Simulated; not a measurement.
CrSBr:

```xyz
6
Lattice="3.5405 0.0000 0.0000 0.0000 4.7555 0.0000 0.0000 0.0000 8.3940" Properties=species:S:1:pos:R:3 pbc="T T T"
Br    1.7702    2.3777    2.8040
Br    0.0000    0.0000    5.5901
Cr    0.0000    2.3777    1.0178
Cr    1.7702    0.0000    7.3762
S     0.0000    0.0000    0.5918
S     1.7702    2.3777    7.8023
```

The cell is a database's computed one.

```yaml
Program: an electronic-structure code
Task: relaxation of cell and atoms
Functional: revPBE
Dispersion: D4
Potentials_or_basis: built-in PAW
Cutoff: "420 eV (not typed: the program's choice for these potentials)"
k_mesh: 8 × 6 × 3
Occupations: fermi-dirac, width 0.05 eV
Spin: collinear spin, ferromagnetic start
Starting_moments: "[0.0, 0.0, 3.0, 3.0, 0.0, 0.0] μB"
```

At the start: volume 23.55 Å³/atom.

Task: Where does the relaxation end?

Result: It ends after 7 steps and the volume is 21.28 Å³/atom (-9.7 %); space group Pmmn (No. 59, to 0.05 Å); moment 6.00 μB per cell.

Step by step:
| step | energy change (eV) | largest force (eV/Å) | volume (Å³) |
| --- | --- | --- | --- |
| 1 | 0.0000 | 0.1486 | 141.33 |
| 2 | -0.0634 | 0.1573 | 130.83 |
| 3 | -0.0816 | 0.0858 | 129.30 |
| 4 | -0.0870 | 0.0260 | 128.11 |
| 5 | -0.0874 | 0.0708 | 128.00 |
| 6 | -0.0882 | 0.0043 | 127.68 |
| 7 | -0.0858 | 0.0041 | 127.68 |

Final structure:
```xyz
6
Lattice="3.4907 0.0000 0.0000 0.0000 4.6776 0.0000 0.0000 0.0000 7.8196" Properties=species:S:1:pos:R:3 pbc="T T T"
Br    1.7453    2.3388    2.7883
Br    0.0000    0.0000    5.0313
Cr    0.0000    2.3388    1.0061
Cr    1.7453    0.0000    6.8135
S     0.0000    0.0000    0.6000
S     1.7453    2.3388    7.2195
```

Caveat: the plane-wave basis is chosen anew once the cell has moved, so the energies of steps on either side of that aren't comparable; only a ferromagnetic start was run, and an antiferromagnetic order may lie lower in energy; the PAW data sets come from PBE, with cores solved anew for the run's functional, which leaves a small shift of forces and pressure.

Cost: the revPBE+D4 cell relaxation behind this (6 atoms in its input) needed 46 s of wall time on 2 threads of Intel Xeon 6975P-C (Granite Rapids), with a peak memory of 0.67 GiB. Launch command: `dft run input.yaml --threads 2 --pin off --max-ram 5632MiB --backend cpu --events-out ev --progress --plain --runs-dir out`. The host was shared with other jobs. The program was a development build.
